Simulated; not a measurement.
Space group P-3m1 (No. 164). a = 4.680 Å, b = 4.680 Å, c = 7.628 Å, α = 90.00°, β = 90.00°, γ = 120.00°
```csv
atom,site,symmetry,x,y,z
Ca,1a,-3m.,0.0000,0.0000,0.0000
Cd,2d,3m.,0.3333,0.6667,0.6301
Sb,2d,3m.,0.3333,0.6667,0.2382
```

Equation of state of this CaCd₂Sb₂ structure (not necessarily the ground state), with shape and atoms relaxed at each volume where symmetry leaves them free. These are results of DFT r2SCAN, scalar-relativistic, plane waves, PAW, not measurements.

Cutoff 500 eV; k points 9×9×6 on the computed 5-atom cell (Γ-centred); Gaussian smearing, width 0.02 eV; no spin polarisation.

```json
{"V (Å³/atom)": "27.204", "E − E(largest V) (meV/atom)": "3.44", "P (GPa)": "3.14", "gap on mesh (eV)": "0.67"}
{"V (Å³/atom)": "28.072", "E − E(largest V) (meV/atom)": "-8.88", "P (GPa)": "1.46", "gap on mesh (eV)": "0.60"}
{"V (Å³/atom)": "28.940", "E − E(largest V) (meV/atom)": "-12.76", "P (GPa)": "0.01", "gap on mesh (eV)": "0.53"}
{"V (Å³/atom)": "29.808", "E − E(largest V) (meV/atom)": "-9.44", "P (GPa)": "-1.21", "gap on mesh (eV)": "0.46"}
{"V (Å³/atom)": "30.677", "E − E(largest V) (meV/atom)": "0.00", "P (GPa)": "-2.25", "gap on mesh (eV)": "0.40"}
```

Question: Fit a third-order Birch–Murnaghan equation to E(V).

Answer: V0 = 28.95 Å³/atom, B0 = 44 GPa, B0' = 4.3.

Spin-orbit coupling is left out, which matters for the bands of heavy elements.

Wall times with 5 atoms in the input, where recorded: r2SCAN fixed-volume relaxation (4 runs), 1.7 to 2.2 min each; r2SCAN cell relaxation, 2.1 min. They ran on one thread (processor not recorded). Each time covers all that its run computed. The program was a development build.
